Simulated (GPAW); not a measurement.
# MnSe (F-43m) in GPAW: single point with PBEsol

Aim: the single point of MnSe with PBEsol.

Everything below comes from runs of GPAW 26.7.0. Logs are shortened: lines on timing, memory, paths and dates and some standing lists are left out, and cuts for length are marked. The log counts tension as positive stress, the text compression.

**1. The undisturbed crystal**

Symmetry: F-43m, No. 216, cubic system. Conventional cell: a = 5.820 Å, b = 5.820 Å, c = 5.820 Å, α = 90.00°, β = 90.00°, γ = 90.00°. Around Se (site symmetry -43m) lie 4 Mn at 2.52 Å. Mn (site symmetry -43m) has 4 Se at 2.52 Å as nearest neighbours.

**2. Single point, PBEsol, collinear spin, ferromagnetic start (atoms moved at random, drawn with an rms of 0.05 Å)**

The input, run.py:

```python
from ase import Atoms
from ase.dft.bandgap import bandgap
from ase.io import write
from ase.units import GPa
from ase.parallel import parprint
from gpaw import GPAW, PW, setup_paths

setup_paths.insert(0, '.')

atoms = Atoms(['Se', 'Mn'],
              cell=[[0.0, 2.91, 2.91],
                    [2.91, 0.0, 2.91],
                    [2.91, 2.91, 0.0]],
              scaled_positions=[[0.740457, 0.764111, 0.753285],
                                [-0.017228, 0.002221, 0.016375]],
              pbc=True)
atoms.set_initial_magnetic_moments([0.0, 4.0])

calc = GPAW(mode=PW(600),
            xc='PBEsol',
            kpts={'size': (8, 8, 8), 'gamma': True},
            occupations={'name': 'fermi-dirac', 'width': 0.05},
            nbands=21,
            convergence={'density': 1e-05, 'energy': 1e-05},
            maxiter=150,
            txt='gpaw.txt')
atoms.calc = calc
energy = atoms.get_potential_energy()
forces = atoms.get_forces()
stress = atoms.get_stress()
calc.write('gs.gpw')
write('result.traj', atoms)
parprint(f'Energy: {energy:.6f} eV')
parprint('Forces (eV/A):')
parprint(forces.round(4))
parprint('Stress (GPa):', (stress / GPa).round(3))
parprint('Moments:', calc.get_magnetic_moments().round(3))
parprint('Fermi level:', round(calc.get_fermi_level(), 4), 'eV')
parprint(f'Gap: {bandgap(calc)[0]:.4f} eV, direct: {bandgap(calc, direct=True)[0]:.4f} eV')
```

Potentials or basis: PAW data sets generated in the run's folder for this functional, pw.

Launch:

```bash
$ gpaw-setup -f PBEsol Mn Se
$ OMP_NUM_THREADS=1 mpirun -n 4 gpaw python run.py
```

gpaw.txt:

```text
__  _  _
 | _ |_)|_||  |
 |__||  | ||/\| - 26.7.0

Input parameters:
  mode=PW(ecut=600.0),
  convergence={'density': 1e-05, 'energy': 1e-05},
  kpts=MonkhorstPack(size=(8, 8, 8), gamma=True),
  maxiter=150,
  nbands=21,
  occupations=Occupations(name='fermi-dirac', width=0.05),
  xc=XC(name='PBEsol')

Diagonalizing LCAO Hamiltonian
Converting LCAO to pw mode

                     Se

       Mn

Atoms  # Å, Bohr magnetons
|   | symbol |        x |         y |         z |    initial magnetic moments |
|---|--------|----------|-----------|-----------|-----------------------------|
| 0 |     Se | 4.415622 |  4.346789 |  4.378293 | ( 0.0000,  0.0000,  0.0000) |
| 1 |     Mn | 0.054114 | -0.002482 | -0.043670 | ( 0.0000,  0.0000,  4.0000) |

Unit cell  # Å
| periodic |        x |        y |        z |  lengths |    angles |
|----------|----------|----------|----------|----------|-----------|
|      yes | 0.000000 | 2.910000 | 2.910000 | 4.115361 | 60.000000 |
|      yes | 2.910000 | 0.000000 | 2.910000 | 4.115361 | 60.000000 |
|      yes | 2.910000 | 2.910000 | 0.000000 | 4.115361 | 60.000000 |

Number of symmetries: 1
Symmetry operations  # r_c * U_cc + t_c -> r_c
|   | kind |            matrix            |
|---|------|------------------------------|
| 0 |  E   |  1, 0, 0,  0, 1, 0,  0, 0, 1 |

BZ-sampling:
  Number of BZ points: 512
  Number of IBZ points: 260

  Monkhorst-Pack size: [8, 8, 8]
  Monkhorst-Pack shift: [0.0625, 0.0625, 0.0625]

K-points  # in reciprocal-cell coordinates
|     |                                coordinates |     weight |
|-----|--------------------------------------------|------------|
|   0 | (  0.00000000,   0.00000000,   0.00000000) | 0.00195312 |
|   1 | (  0.00000000,   0.00000000,   0.12500000) | 0.00390625 |
|   2 | (  0.00000000,   0.00000000,   0.25000000) | 0.00390625 |
|   3 | (  0.00000000,   0.00000000,   0.37500000) | 0.00390625 |
|   4 | (  0.00000000,   0.00000000,   0.50000000) | 0.00195312 |
|   5 | (  0.00000000,   0.12500000,  -0.37500000) | 0.00390625 |
|   6 | (  0.00000000,   0.12500000,  -0.25000000) | 0.00390625 |
|   7 | (  0.00000000,   0.12500000,  -0.12500000) | 0.00390625 |
|   8 | (  0.00000000,   0.12500000,   0.00000000) | 0.00390625 |
|   9 | (  0.00000000,   0.12500000,   0.12500000) | 0.00390625 |
| ... |                                            |            |
| 259 | (  0.50000000,   0.50000000,   0.50000000) | 0.00195312 |

Plane wave coefficients: 1676
Cutoff: 600.0 eV

Spin-components: 2 (collinear spins)
Bands:           21
Projectors:      11
Spin-degeneracy: 1
Datatype:        complex128

Parallelization:
  kpt:    4
  domain: 1
  band:   1

Density:
  Valence electrons: 21.0
  Components: 2
  Grid points: [24 24 24]
  Charge: 0.0  # |e|

Potential:
  Grid points: [24 24 24]

species:
  Se:
    name:    Selenium
    Z:       34.0
    valence: 6
    core:    28
    charge:  0.0  # [|e|]
    compensation charges:
      type: gauss
      rc: 0.27  # [Å]
      lmax: 2
    cutoffs:
      filter: 1.77  # [Å]
      core: 2.67  # [Å]
    projectors
    | kind |    occ | energy [eV] | rcut [Å] |
    |------|--------|-------------|----------|
    |   4s |  2.000 |     -17.281 |    0.847 |
    |   4p |  4.000 |      -6.511 |    1.005 |
    |    s |        |       9.930 |    0.847 |
    |    p |        |      20.700 |    1.005 |
    |    d |        |       0.000 |    0.847 |

    Using partial waves for Se as LCAO basis

  Mn:
    name:    Manganese
    Z:       25.0
    valence: 15
    core:    10
    charge:  0.0  # [|e|]
    compensation charges:
      type: gauss
      rc: 0.38  # [Å]
      lmax: 2
    cutoffs:
      filter: 2.14  # [Å]
      core: 0.86  # [Å]
    projectors
    | kind |    occ | energy [eV] | rcut [Å] |
    |------|--------|-------------|----------|
    |   3s |  2.000 |     -85.624 |    1.275 |
    |   4s |  2.000 |      -5.124 |    1.275 |
    |   3p |  6.000 |     -54.486 |    1.281 |
    |   4p |  0.000 |      -1.348 |    1.281 |
    |   3d |  5.000 |      -6.794 |    1.138 |
    |    d |        |      20.417 |    1.138 |

    Using partial waves for Mn as LCAO basis

Reference energy: -97541.644284  # eV

eigensolver:
  PPCG
  Converge bands: occupied
  niter=2

density mixing:
  MSR1-Mixer
  Pratt-step length: 0.05
  Maximum mixing coefficient: 0.75
  Old densities: 10
  SVD Regularization: 0.005
  Good broyden scale: 1.0
  Trust region scale: 1.0
  Backstep threshold: 4.0
  History deletion threshold: 6.0
  Fourier metric: weight=20.0, sigma=0.015

occupation numbers:
  Fermi-Dirac:
    width: 0.0500  # eV

poisson solver:
  ecut: 4800.0  # eV

xc functional:
  name: PBEsol with 2 nearest neighbor stencil

convergence criteria:
- Maximum integral of absolute [dens]ity change: 1e-05 electrons / valence electron
- Maximum [total energy] change in last 3 cyles: 1e-05 eV / valence electron
- Maximum integral of absolute [eigenst]ate change: 4e-08 eV^2 / valence electron
maximum number of iterations: 150

SCF iterations
|iter     | |      energy | eigst |  dens |  magmom |
|---------|-|-------------|-------|-------|---------|
|iter:   1| |  -14.490383 | +0.00 |       |  +4.0039|
|iter:   2| |  -14.460186 | -2.14 | -1.08 |  +4.0365|
|iter:   3| |  -14.479936 | -2.32 | -1.10 |  +4.5022|
|iter:   4| |  -14.472961 | -2.70 | -1.51 |  +4.7005|
|iter:   5| |  -14.477872 | -3.81 | -1.98 |  +4.7887|
|iter:   6| |  -14.479407 | -4.38 | -2.34 |  +4.8522|
|iter:   7| |  -14.479473 | -5.70 | -2.91 |  +4.8574|
|iter:   8| |  -14.479495c| -6.35 | -3.39 |  +4.8619|
|iter:   9| |  -14.479496c| -7.49c| -4.04 |  +4.8622|
|iter:  10| |  -14.479496c| -8.18c| -4.85 |  +4.8622|
|iter:  11| |  -14.479496c| -8.68c| -5.37c|  +4.8622|

Converged in 11 steps
Energy contributions relative to reference atoms: (reference = -97541.644284)

Energy contributions:
  Kinetic:          19.196980
  Coulomb:         -16.891954
  Zero:              0.103828
  External:          0.000000
  Xc:              -16.884270
  Entropy:          -0.008158
  Spinorbit:         0.000000
  ----------------------------
  Free energy:     -14.483575
  Extrapolated:    -14.479496

dipole moment: (-8.694872, 3.365124, 3.248198)  # |e|*Ang

Total magnetic moment: (0.000000, 0.000000, 4.862170)

Local magnetic moments
|        x |        y |        z |
|----------|----------|----------|
| 0.000000 | 0.000000 | 0.047389 |  # Se   0
| 0.000000 | 0.000000 | 4.187913 |  # Mn   1

Fermi level: 4.723
Eigenvalues  # (at kpt = [0.000, 0.000, 0.000])
| band index |      eig [eV] | occ [0-1] |      eig [eV] | occ [0-1] |
|------------|---------------|-----------|---------------|-----------|
|          0 |       -76.929 |     1.000 |       -72.359 |     1.000 |
|          1 |       -45.858 |     1.000 |       -41.367 |     1.000 |
|          2 |       -45.850 |     1.000 |       -41.365 |     1.000 |
|          3 |       -45.840 |     1.000 |       -41.364 |     1.000 |
|          4 |        -9.251 |     1.000 |        -8.992 |     1.000 |
|          5 |         0.009 |     1.000 |         1.659 |     1.000 |
[... 9 lines left out ...]
|         15 |        10.102 |     0.000 |        11.192 |     0.000 |
|         16 |        10.143 |     0.000 |        11.208 |     0.000 |
|        ... |               |           |               |           |
|         20 |        16.110 |     0.000 |        17.063 |     0.000 |

No gap
No difference between direct/indirect transitions

Forces  # eV/Ang
|        x |        y |        z |
|----------|----------|----------|
|  0.03616 |  0.08881 | -0.30564 |  # Se   0
| -0.03616 | -0.08881 |  0.30564 |  # Mn   1

Stress tensor  # eV/Ang^3
|         x |         y |        z |
|-----------|-----------|----------|
|  0.000106 | -0.007999 | 0.002281 |
| -0.007999 |  0.000157 | 0.000810 |
|  0.002281 |  0.000810 | 0.000792 |

# Writing to gs.gpw (mode='')
```

Run time: 83 s. Hardware: 4 MPI ranks of Arm Neoverse V2, shared host; peak memory 0.28 GiB.

Results:

| Property | Result |
| --- | --- |
| Free energy | -14.4836 eV |
| Pressure | -0.1 GPa |
| Largest force | 0.320 eV/Å |
| Band gap on the k mesh | none (metal or under the smearing width) |
| Net moment | 4.86 μB per cell |
| Site moments | Se +0.05; Mn +4.19 μB |

Forces on the atoms (eV/Å):
```
Se   0.036  0.089 -0.306
Mn  -0.036 -0.089  0.306
```

Caveat: a cell with one magnetic atom can't hold antiferromagnetic order, which such compounds often take; semilocal functionals often make such compounds metallic where correlation or magnetic order opens a gap, which also shifts bond lengths.
